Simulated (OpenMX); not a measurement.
# Ni (P6_3/mmc) in OpenMX: reference runs

Reference runs on Ni: the cell as given and a disturbed copy.

Everything below comes from runs of OpenMX 3.8.5. Logs are shortened: lines on timing, memory, paths and dates and some standing lists are left out, and cuts for length are marked.

**1. The crystal as given**

The structure is hexagonal, space group P6_3/mmc (No. 194). The conventional cell has a = 2.448 Å, b = 2.448 Å, c = 4.073 Å, α = 90.00°, β = 90.00°, γ = 120.00°. Ni (site symmetry -6m2) is surrounded by 12 Ni at 2.45 to 2.48 Å.

This isn't the form of Ni at room conditions, which is fcc.

**2. Single point, PBE, collinear spin, ferromagnetic start**

Ni.dat

```
System.CurrrentDirectory             ./
System.Name                          Ni
DATA.PATH                            ./DFT_DATA13
level.of.stdout                      1
level.of.fileout                     0
Species.Number                       1
<Definition.of.Atomic.Species
  Ni  Ni6.0H-s3p2d2          Ni_PBE13H
Definition.of.Atomic.Species>

Atoms.Number                         2
Atoms.SpeciesAndCoordinates.Unit     FRAC
<Atoms.SpeciesAndCoordinates
    1  Ni    0.6666666667    0.3333333333    0.7500000000   9.500  8.500
    2  Ni    0.3333333333    0.6666666667    0.2500000000   9.500  8.500
Atoms.SpeciesAndCoordinates>

Atoms.UnitVectors.Unit               Ang
<Atoms.UnitVectors
     2.4480228978    0.0000000000    0.0000000000
    -1.2240114489    2.1200500186    0.0000000000
     0.0000000000    0.0000000000    4.0728075700
Atoms.UnitVectors>

scf.XcType                           GGA-PBE
scf.SpinPolarization                 on
scf.ElectronicTemperature            580.226
scf.energycutoff                     500.0
scf.maxIter                          160
scf.EigenvalueSolver                 band
scf.Kgrid                            13 13 7
scf.Mixing.Type                      rmm-diisk
scf.Init.Mixing.Weight               0.01
scf.Min.Mixing.Weight                0.001
scf.Max.Mixing.Weight                0.2
scf.Mixing.History                   40
scf.Mixing.StartPulay                15
scf.criterion                        1.0e-8
scf.stress.tensor                    on
MD.Type                              nomd
```

Potentials or basis: OpenMX 2013 PBE set, Ni6.0H-s3p2d2, grid cutoff 500 Ry.

Started as:

```bash
> openmx Ni.dat -nt 1 > Ni.std
```

Ni.out:

```text
Required cutoff energy (Ryd) for 3D-grids = 500.0000
      Used cutoff energy (Ryd) for 3D-grids = 482.0876, 482.0876, 485.8496
  Num. of grids of a-, b-, and c-axes = 28, 28, 54

  Num.Grid1.    28
  Num.Grid2.    28
  Num.Grid3.    54

  Cell_Volume =    142.643498432762 (Bohr^3)
  GridVol     =      0.003369319218 (Bohr^3)
  Cell vectors (bohr) of the grid cell (gtv)
    gtv_a =  0.165217588950,  0.000000000000,  0.000000000000
    gtv_b = -0.082608794475,  0.143082629187,  0.000000000000
    gtv_c =  0.000000000000,  0.000000000000,  0.142527598361
    |gtv_a| =  0.165217588950
    |gtv_b| =  0.165217588954
    |gtv_c| =  0.142527598361

***********************************************************

***********************************************************
                  SCF history at MD= 1
***********************************************************

   SCF=   1  NormRD=  1.000000000000  Uele= -54.357854309362
   SCF=   2  NormRD=  2.803402538745  Uele= -54.330762425771
   SCF=   3  NormRD=  2.798971507000  Uele= -54.328095231623
   SCF=   4  NormRD=  2.057981613494  Uele= -53.857405203073
   SCF=   5  NormRD=  1.600135266536  Uele= -53.601411638430
   SCF=   6  NormRD=  1.282310430901  Uele= -53.459984610562
   SCF=   7  NormRD=  1.044574914031  Uele= -53.380783042023
   SCF=   8  NormRD=  0.858523106051  Uele= -53.335677274687
   SCF=   9  NormRD=  0.709188463738  Uele= -53.309425111131
   SCF=  10  NormRD=  0.587708041282  Uele= -53.293719244331
[... 9 lines left out ...]
   SCF=  20  NormRD=  0.006113499534  Uele= -53.259914827820
   SCF=  21  NormRD=  0.001446837457  Uele= -53.259573414044
   SCF=  22  NormRD=  0.000636936053  Uele= -53.259699855807
   SCF=  23  NormRD=  0.000097168426  Uele= -53.259664088794
   SCF=  24  NormRD=  0.000020062995  Uele= -53.259662040891
   SCF=  25  NormRD=  0.000011493715  Uele= -53.259661965476
   SCF=  26  NormRD=  0.000003136759  Uele= -53.259661659929
   SCF=  27  NormRD=  0.000001324720  Uele= -53.259661600784
   SCF=  28  NormRD=  0.000000481627  Uele= -53.259661583488
   SCF=  29  NormRD=  0.000000061909  Uele= -53.259661573796

***********************************************************
        Total energy (Hartree) at MD = 1
***********************************************************

  Uele.        -53.259661573796

  Ukin.        168.812741214961
  UH0.       -3931.214213964354
  UH1.           0.005453777782
  Una.        -142.825640124114
  Unl.         -36.149291409877
  Uxc0.        -19.512504065996
  Uxc1.        -18.285063099347
  Ucore.      3643.715186765635
  Uhub.          0.000000000000
  Ucs.           0.000000000000
  Uzs.           0.000000000000
  Uzo.           0.000000000000
  Uef.           0.000000000000
  UvdW           0.000000000000
  Utot.       -335.453330905309

  Note:

  Utot = Ukin+UH0+UH1+Una+Unl+Uxc0+Uxc1+Ucore+Uhub+Ucs+Uzs+Uzo+Uef+UvdW

  Uene:   band energy
  Ukin:   kinetic energy
  UH0:    electric part of screened Coulomb energy
  UH1:    difference electron-electron Coulomb energy
  Una:    neutral atom potential energy
  Unl:    non-local potential energy
  Uxc0:   exchange-correlation energy for alpha spin
  Uxc1:   exchange-correlation energy for beta spin
  Ucore:  core-core Coulomb energy
  Uhub:   LDA+U energy
  Ucs:    constraint energy for spin orientation
  Uzs:    Zeeman term for spin magnetic moment
  Uzo:    Zeeman term for orbital magnetic moment
  Uef:    electric energy by electric field
  UvdW:   semi-empirical vdW energy

  (see also PRB 72, 045121(2005) for the energy contributions)

  Chemical potential (Hartree)      -0.229697244496

***********************************************************
           Eigenvalues (Hartree) of SCF KS-eq.
***********************************************************

   Chemical Potential (Hatree) =  -0.22969724449567
   Number of States            =  35.99999999999993
   Eigenvalues
              Up-spin           Down-spin

   kloop=0
   k1=  -0.46154 k2=  -0.46154 k3=  -0.42857

    1   -4.03091041353672  -4.00397626320462
    2   -4.03086715560854  -4.00393178382489
    3   -2.58352399316979  -2.55600848162910
    4   -2.58322907573588  -2.55568965203493
    5   -2.57782690184465  -2.55015513186205
    6   -2.57734767349552  -2.54965203014111
[... 18 lines left out ...]
   25    0.96820962667900   0.97388152058985
   26    1.03260332821205   1.03783160640188
   [... 12 higher levels ...]

   kloop=1
   k1=  -0.46154 k2=  -0.46154 k3=  -0.28571

    1   -4.03093633482384  -4.00400342596687
    2   -4.03081558402433  -4.00387915282623
    3   -2.58350172247006  -2.55597543784163
    4   -2.58275555356492  -2.55517012265807
    5   -2.57826056801813  -2.55063587396451
    6   -2.57699850767428  -2.54972865732530
[... 18 lines left out ...]
   25    0.87632563939546   0.88087031551429
   26    0.92131322610268   0.92972114150644
   [... 12 higher levels ...]

   [... 589 further k-points ...]

   kloop=591
   k1=   0.00000 k2=  -0.00000 k3=   0.00000

    1   -4.03317792585017  -4.00627553650422
    2   -4.03128620473355  -4.00435752420814
    3   -2.58149385950389  -2.55458278384853
    4   -2.57584797071061  -2.54802973919349
    5   -2.57574606754671  -2.54793607127561
    6   -2.57547981037418  -2.54763157168035
[... 18 lines left out ...]
   25    1.09376266859006   1.10012107136842
   26    1.45668726997355   1.45606141857894
   [... 12 higher levels ...]

***********************************************************
                   Mulliken populations
***********************************************************

  Total spin moment (muB)   1.235761921

                    Up spin      Down spin     Sum           Diff
      1   Ni      9.308940480  8.691059519  17.999999999   0.617880961
      2   Ni      9.308940480  8.691059520  18.000000001   0.617880960

 Sum of MulP: up   =    18.61788 down          =    17.38212
              total=    36.00000 ideal(neutral)=    36.00000

  Decomposed Mulliken populations

    1   Ni          Up spin      Down spin     Sum           Diff
            multiple
  s           0    1.000015998  1.000003014   2.000019012   0.000012984
   sum over m      1.000015998  1.000003014   2.000019012   0.000012984
  s           1    0.436189615  0.441222331   0.877411946  -0.005032717
   sum over m      0.436189615  0.441222331   0.877411946  -0.005032717
  s           2    0.005968834  0.008700782   0.014669616  -0.002731947
   sum over m      0.005968834  0.008700782   0.014669616  -0.002731947
   sum over m+mul  1.442174447  1.449926128   2.892100575  -0.007751680
  px          0    0.999176559  0.999326988   1.998503547  -0.000150428
  py          0    0.999185903  0.999337312   1.998523214  -0.000151409
  pz          0    0.999188656  0.999332012   1.998520667  -0.000143356
   sum over m      2.997551118  2.997996311   5.995547429  -0.000445194
  px          1    0.045316012  0.050846857   0.096162869  -0.005530845
  py          1    0.045378514  0.050837537   0.096216052  -0.005459023
  pz          1    0.046955074  0.051983376   0.098938450  -0.005028301
   sum over m      0.137649601  0.153667770   0.291317371  -0.016018169
   sum over m+mul  3.135200719  3.151664081   6.286864800  -0.016463362
  d3z^2-r^2   0    0.939850811  0.779582686   1.719433497   0.160268124
  dx^2-y^2    0    0.946190306  0.802610015   1.748800321   0.143580291
  dxy         0    0.946339043  0.807461974   1.753801017   0.138877069
  dxz         0    0.953693382  0.846678997   1.800372380   0.107014385
  dyz         0    0.953674119  0.845452047   1.799126167   0.108222072
   sum over m      4.739747662  4.081785720   8.821533382   0.657961942
  d3z^2-r^2   1   -0.000770862  0.003148567   0.002377705  -0.003919430
  dx^2-y^2    1   -0.001815420  0.001466887  -0.000348533  -0.003282307
  dxy         1   -0.001823343  0.001391918  -0.000431426  -0.003215261
  dxz         1   -0.001884902  0.000831169  -0.001053733  -0.002716072
  dyz         1   -0.001887820  0.000845049  -0.001042771  -0.002732868
   sum over m     -0.008182348  0.007683590  -0.000498758  -0.015865938
   sum over m+mul  4.731565314  4.089469310   8.821034624   0.642096004

    2   Ni          Up spin      Down spin     Sum           Diff
            multiple
  s           0    1.000015998  1.000003014   2.000019012   0.000012984
   sum over m      1.000015998  1.000003014   2.000019012   0.000012984
  s           1    0.436189615  0.441222331   0.877411946  -0.005032717
   sum over m      0.436189615  0.441222331   0.877411946  -0.005032717
  s           2    0.005968834  0.008700782   0.014669616  -0.002731947
   sum over m      0.005968834  0.008700782   0.014669616  -0.002731947
   sum over m+mul  1.442174447  1.449926128   2.892100575  -0.007751680
  px          0    0.999176559  0.999326988   1.998503547  -0.000150428
  py          0    0.999185903  0.999337312   1.998523214  -0.000151409
  pz          0    0.999188656  0.999332012   1.998520667  -0.000143356
   sum over m      2.997551118  2.997996311   5.995547429  -0.000445194
  px          1    0.045316012  0.050846857   0.096162869  -0.005530845
  py          1    0.045378514  0.050837537   0.096216052  -0.005459023
  pz          1    0.046955074  0.051983376   0.098938450  -0.005028301
   sum over m      0.137649601  0.153667770   0.291317371  -0.016018169
   sum over m+mul  3.135200719  3.151664081   6.286864800  -0.016463362
  d3z^2-r^2   0    0.939850811  0.779582687   1.719433498   0.160268124
  dx^2-y^2    0    0.946190306  0.802610015   1.748800321   0.143580291
  dxy         0    0.946339043  0.807461974   1.753801018   0.138877069
  dxz         0    0.953693382  0.846678997   1.800372380   0.107014385
  dyz         0    0.953674119  0.845452047   1.799126167   0.108222072
   sum over m      4.739747662  4.081785721   8.821533384   0.657961941
  d3z^2-r^2   1   -0.000770862  0.003148567   0.002377705  -0.003919430
  dx^2-y^2    1   -0.001815420  0.001466887  -0.000348533  -0.003282307
  dxy         1   -0.001823343  0.001391918  -0.000431426  -0.003215261
  dxz         1   -0.001884902  0.000831169  -0.001053733  -0.002716072
  dyz         1   -0.001887820  0.000845049  -0.001042771  -0.002732868
   sum over m     -0.008182348  0.007683590  -0.000498758  -0.015865938
   sum over m+mul  4.731565314  4.089469312   8.821034626   0.642096003

***********************************************************
       xyz-coordinates (Ang) and forces (Hartree/Bohr)
***********************************************************

<coordinates.forces
  2
    1    Ni     1.22401   0.70668   3.05461  -0.000032733828  0.000075163201 -0.000000000317
    2    Ni    -0.00000   1.41337   1.01820   0.000032733833 -0.000075163201  0.000000000317
coordinates.forces>

***********************************************************
       Fractional coordinates of the final structure
***********************************************************

     1     Ni     0.66666666670000   0.33333333330000   0.75000000000000
     2     Ni     0.33333333330000   0.66666666670000   0.25000000000000
```

Wall time 4.2 min (1 thread of Arm Neoverse V2, shared host); peak memory 0.63 GiB.

What came out:

| Quantity | Value |
| --- | --- |
| Free energy | -9128.1847 eV |
| Pressure | 15.8 GPa |
| Largest force | 0.004 eV/Å |
| Band gap on the k mesh | none (metal or under the smearing width) |
| Net moment | 1.24 μB per cell |
| Site moments | Ni +0.62 μB |

Forces in eV/Å, atoms in the order of the input:
```
Ni  -0.002  0.004  0.000
Ni   0.002 -0.004  0.000
```

Caveat: so large a pressure means that the cell lies far from this level's equilibrium, or that cutoff or potentials fall short; the basis of atomic orbitals isn't converged, which shifts pressures, moduli and gaps.

(Part 1 of 2 ends here.)
